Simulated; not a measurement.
## Na2S: what symmetry allows forces and stress to be

```xyz
3
Lattice="0.0000 3.3879 3.3072 3.4223 0.0000 3.3072 3.4223 3.3879 0.0000" Properties=species:S:1:pos:R:3 pbc="T T T"
Na    1.6889    1.6939    1.6536
Na    5.1112    5.0818    4.9608
S     0.0445    0.0000    0.0000
```

All numbers below come from DFT PBEsol, scalar-relativistic, plane waves, PAW.

Cutoff 420 eV; k points 8×8×8 on the computed 3-atom cell (Γ-centred); Gaussian smearing, width 0.02 eV; no spin polarisation.

This distorted cell has space group Fmm2, with 4 operations.

Question: Without a calculation: in which directions can each atom feel a force?

Answer: A force must be left unchanged by every operation that keeps its atom in place, so it lies in the space that those operations leave fixed. Atoms that the group maps onto each other feel forces of one size.
```tsv
atom	site symmetry	operations at the site	equivalent to atom	allowed force (Cartesian)
Na1	..2	2	1	along (1.00, 0.00, 0.00)
Na2	..2	2	1	along (1.00, 0.00, 0.00)
S3	mm2	4	3	along (1.00, 0.00, 0.00)
```

That leaves 2 independent force components of 9, tied by 1 condition that the forces sum to zero, so 1 remains. A relaxation in this cell that keeps the symmetry moves the atoms in these directions alone.

Question: And the stress tensor?

Answer: It must be invariant under the point group, which leaves 3 independent components: yz, xz, xy vanish.

Question: Do the computed values obey this?

Answer: Yes. Forces (eV/Å):
```
Na1  0.061  0.000  0.000
Na2  0.061  0.000  0.000
S3  -0.121  0.000  0.000
```

Stress (GPa, compression positive, xx yy zz yz xz xy): -3.09 -2.68 -1.81 0.00 0.00 0.00. The program imposes the same operations on density, forces and stress, so this confirms the analysis and is no independent test of the calculation.

Run time: the PBEsol single point behind this (3 atoms in its input) needed 15 s of wall time on one thread (processor not recorded). The program was a development build.
